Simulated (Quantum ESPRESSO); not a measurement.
Input of a Quantum ESPRESSO 7.5 run:

File pw.in:

```
&CONTROL
  calculation = 'scf'
  prefix = 'pwscf'
  outdir = './tmp'
  pseudo_dir = './pseudo'
  tprnfor = .true.
  tstress = .true.
  disk_io = 'low'
/
&SYSTEM
  ibrav = 0
  A = 3.85443906
  nat = 2
  ntyp = 2
  ecutwfc = 44
  nbnd = 9
  occupations = 'smearing'
  smearing = 'fd'
  degauss = 0.00367493
/
&ELECTRONS
  conv_thr = 4d-10
  electron_maxstep = 120
  mixing_beta = 0.5
/
ATOMIC_SPECIES
P     30.9738 P.upf
Al    26.9815 Al.upf
CELL_PARAMETERS alat
   0.0000000000    0.7071067820    0.7071067820
   0.7071067820    0.0000000000    0.7071067820
   0.7071067820    0.7071067820    0.0000000000
ATOMIC_POSITIONS alat
P      1.0606601729    1.0606601729    1.0606601729
Al     0.0000000000    0.0000000000    0.0000000000
K_POINTS automatic
8 8 8 0 0 0
```

The input bands.in:

```
&CONTROL
  calculation = 'bands'
  prefix = 'pwscf'
  outdir = './tmp'
  pseudo_dir = './pseudo'
  disk_io = 'low'
  verbosity = 'high'
/
&SYSTEM
  ibrav = 0
  A = 3.85443906
  nat = 2
  ntyp = 2
  ecutwfc = 44
  nbnd = 9
  occupations = 'smearing'
  smearing = 'fd'
  degauss = 0.00367493
/
&ELECTRONS
  conv_thr = 1d-08
  electron_maxstep = 120
  mixing_beta = 0.5
  diago_full_acc = .true.
/
ATOMIC_SPECIES
P     30.9738 P.upf
Al    26.9815 Al.upf
CELL_PARAMETERS alat
   0.0000000000    0.7071067820    0.7071067820
   0.7071067820    0.0000000000    0.7071067820
   0.7071067820    0.7071067820    0.0000000000
ATOMIC_POSITIONS alat
P      1.0606601729    1.0606601729    1.0606601729
Al     0.0000000000    0.0000000000    0.0000000000
K_POINTS crystal
60
 0.0000000000  0.0000000000  0.0000000000 1
 0.0625000000  0.0000000000  0.0625000000 1
 0.1250000000  0.0000000000  0.1250000000 1
 0.1875000000  0.0000000000  0.1875000000 1
 0.2500000000  0.0000000000  0.2500000000 1
 0.3125000000  0.0000000000  0.3125000000 1
 0.3750000000  0.0000000000  0.3750000000 1
 0.4375000000  0.0000000000  0.4375000000 1
 0.5000000000  0.0000000000  0.5000000000 1
 0.5000000000  0.0625000000  0.5625000000 1
 0.5000000000  0.1250000000  0.6250000000 1
 0.5000000000  0.1875000000  0.6875000000 1
 0.5000000000  0.2500000000  0.7500000000 1
 0.4375000000  0.3125000000  0.7500000000 1
 0.3750000000  0.3750000000  0.7500000000 1
 0.3375000000  0.3375000000  0.6750000000 1
 0.3000000000  0.3000000000  0.6000000000 1
 0.2625000000  0.2625000000  0.5250000000 1
 0.2250000000  0.2250000000  0.4500000000 1
 0.1875000000  0.1875000000  0.3750000000 1
 0.1500000000  0.1500000000  0.3000000000 1
 0.1125000000  0.1125000000  0.2250000000 1
 0.0750000000  0.0750000000  0.1500000000 1
 0.0375000000  0.0375000000  0.0750000000 1
 0.0000000000  0.0000000000  0.0000000000 1
 0.0625000000  0.0625000000  0.0625000000 1
 0.1250000000  0.1250000000  0.1250000000 1
 0.1875000000  0.1875000000  0.1875000000 1
 0.2500000000  0.2500000000  0.2500000000 1
 0.3125000000  0.3125000000  0.3125000000 1
 0.3750000000  0.3750000000  0.3750000000 1
 0.4375000000  0.4375000000  0.4375000000 1
 0.5000000000  0.5000000000  0.5000000000 1
 0.5250000000  0.4500000000  0.5250000000 1
 0.5500000000  0.4000000000  0.5500000000 1
 0.5750000000  0.3500000000  0.5750000000 1
 0.6000000000  0.3000000000  0.6000000000 1
 0.6250000000  0.2500000000  0.6250000000 1
 0.5833333333  0.2500000000  0.6666666667 1
 0.5416666667  0.2500000000  0.7083333333 1
 0.5000000000  0.2500000000  0.7500000000 1
 0.5000000000  0.2857142857  0.7142857143 1
 0.5000000000  0.3214285714  0.6785714286 1
 0.5000000000  0.3571428571  0.6428571429 1
 0.5000000000  0.3928571429  0.6071428571 1
 0.5000000000  0.4285714286  0.5714285714 1
 0.5000000000  0.4642857143  0.5357142857 1
 0.5000000000  0.5000000000  0.5000000000 1
 0.4821428571  0.4821428571  0.5357142857 1
 0.4642857143  0.4642857143  0.5714285714 1
 0.4464285714  0.4464285714  0.6071428571 1
 0.4285714286  0.4285714286  0.6428571429 1
 0.4107142857  0.4107142857  0.6785714286 1
 0.3928571429  0.3928571429  0.7142857143 1
 0.3750000000  0.3750000000  0.7500000000 1
 0.6250000000  0.2500000000  0.6250000000 1
 0.5937500000  0.1875000000  0.5937500000 1
 0.5625000000  0.1250000000  0.5625000000 1
 0.5312500000  0.0625000000  0.5312500000 1
 0.5000000000  0.0000000000  0.5000000000 1
```

Potentials or basis: PseudoDojo 0.4.1 SR PBEsol standard.

The run is started by

```console
$ OMP_NUM_THREADS=1 pw.x -in pw.in > pw.out
$ OMP_NUM_THREADS=1 pw.x -in bands.in > bands.out
```

Predict the band gap on the k mesh.

1.43 eV, indirect (least direct gap 3.21 eV).

Predict the pressure.

0.9 GPa.

What does it give for the band gap along the path?

1.43 eV, indirect (least direct gap 3.21 eV).

Levels at the corners of the path, in eV from the valence-band top:
```
point  band 2  band 3  band 4  band 5  band 6  band 7
    Γ    0.00    0.00    0.00    3.21    4.51    4.51
    X   -5.36   -2.14   -2.14    1.43    2.37   11.01
    W   -4.95   -3.24   -2.88    4.22    5.91    6.04
    K   -5.07   -3.50   -1.76    2.31    5.04    8.40
    Γ    0.00    0.00    0.00    3.21    4.51    4.51
    L   -5.61   -0.77   -0.77    2.74    4.74    4.74
    U   -5.07   -3.50   -1.76    2.31    5.04    8.40
    W   -4.95   -3.24   -2.88    4.22    5.91    6.04
    L   -5.61   -0.77   -0.77    2.74    4.74    4.74
    K   -5.07   -3.50   -1.76    2.31    5.04    8.40
    U   -5.07   -3.50   -1.76    2.31    5.04    8.40
    X   -5.36   -2.14   -2.14    1.43    2.37   11.01
```

**What was measured.**

From a printed reference work, data compilation, for a bulk crystal of AlP at 4.2 K: band gap 2.505 eV (indirect).

A measured gap of AlP is 2.505 eV (indirect; 4.2 K; a printed reference work, data compilation); the calculated 1.43 eV misses it by -1.08 eV. The value is that of PBEsol, without temperature or zero-point motion. Semilocal functionals fall short of measured gaps as a rule.

The PBEsol band structure behind this (2 atoms in its input) took 10 s of wall time on one thread of Arm Neoverse V2. The host was shared with other jobs, which can slow a run.
